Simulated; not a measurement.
## How far is PAW off for BaAlGeH?

```xyz
4
Lattice="4.3448 0.0217 0.0217 -2.1536 3.7519 0.0080 0.0261 0.0261 5.2161" Properties=species:S:1:pos:R:3 pbc="T T T"
Ba    0.0000    0.0000    0.0000
Al    2.1928    1.2792    2.8312
Ge    0.0244    2.5204    2.3864
H     2.2014    1.2878    4.5567
```

Atoms are numbered in the order listed.

The conventional cell has a = 4.326 Å, b = 4.345 Å, c = 5.216 Å, α = 90.57°, β = 90.21°, γ = 119.57°. Ba (atom 1) is surrounded by 3 H at 2.59 to 2.60 Å. Al (atom 2) is surrounded by 1 H at 1.73 Å. Ge (atom 3) is surrounded by 3 Al at 2.54 to 2.55 Å. Around H (atom 4) lie 1 Al at 1.73 Å.

Structure: COD 4302558, as refined from experiment and not relaxed. The listed cell was then made from it by scaling, straining or moving an atom.

No spin–orbit coupling, which matters for the heavy atoms here.

Levels of theory: DFT, PBEsol, PAW with the program's default frozen-core files, scalar-relativistic; DFT, PBEsol, all-electron PAW with datasets made for the crystal, scalar-relativistic; DFT, PBEsol, all-electron LAPW, scalar-relativistic.

For PAW: a Γ-centred 8×8×6 k mesh, Fermi–Dirac smearing of 0.02 eV, cutoff 420 eV, no spin polarisation; the PAW files were made with PBE, and the program remakes their frozen cores for this functional. The crystal-made all-electron datasets (AE datasets) take a cutoff of 260 eV at this cell. LAPW targets a basis error of 1 meV/atom. The runs share mesh, smearing and spin set-up. Plane-wave (PAW) pressures include the program's estimate of the Pulay term.

Stress and pressure are positive in compression.

The change that made this cell: equal xy, yz and zx engineering shear strains of +1 %.

```json
{"quantity": "pressure (GPa)", "PAW": "-1.17", "AE datasets": "-1.18", "LAPW": "-1.18"}
{"quantity": "stress xx (GPa)", "PAW": "-0.95", "AE datasets": "-0.96", "LAPW": "-0.95"}
{"quantity": "stress yy (GPa)", "PAW": "-1.29", "AE datasets": "-1.30", "LAPW": "-1.30"}
{"quantity": "stress zz (GPa)", "PAW": "-1.28", "AE datasets": "-1.29", "LAPW": "-1.29"}
{"quantity": "stress yz (GPa)", "PAW": "-0.39", "AE datasets": "-0.39", "LAPW": "-0.39"}
{"quantity": "stress xz (GPa)", "PAW": "-0.22", "AE datasets": "-0.22", "LAPW": "-0.22"}
{"quantity": "stress xy (GPa)", "PAW": "-0.35", "AE datasets": "-0.35", "LAPW": "-0.35"}
{"quantity": "force on Ba1, x (eV/Å)", "PAW": "0.022", "AE datasets": "0.022", "LAPW": "0.022"}
{"quantity": "force on Al2, z (eV/Å)", "PAW": "-0.094", "AE datasets": "-0.090", "LAPW": "-0.090"}
{"quantity": "force on Ge3, z (eV/Å)", "PAW": "-0.058", "AE datasets": "-0.058", "LAPW": "-0.058"}
{"quantity": "force on H4, z (eV/Å)", "PAW": "0.147", "AE datasets": "0.143", "LAPW": "0.143"}
{"quantity": "band gap (eV)", "PAW": "0.764", "AE datasets": "0.764", "LAPW": "0.764"}
```

PAW's pressure differs from the LAPW value by about 0.01 GPa or less.

Time and hardware: 3 timed runs behind this (inputs of 4 atoms) took 20 s to 2.2 min of wall time each, on one thread of Intel Xeon 6975P-C (Granite Rapids). Launch command: `dft run input.yaml --threads 1 --pin off --max-ram 4096MiB --backend cpu --events-out ev --progress --plain --runs-dir out`. The hosts were shared with other jobs. The program was a development build.
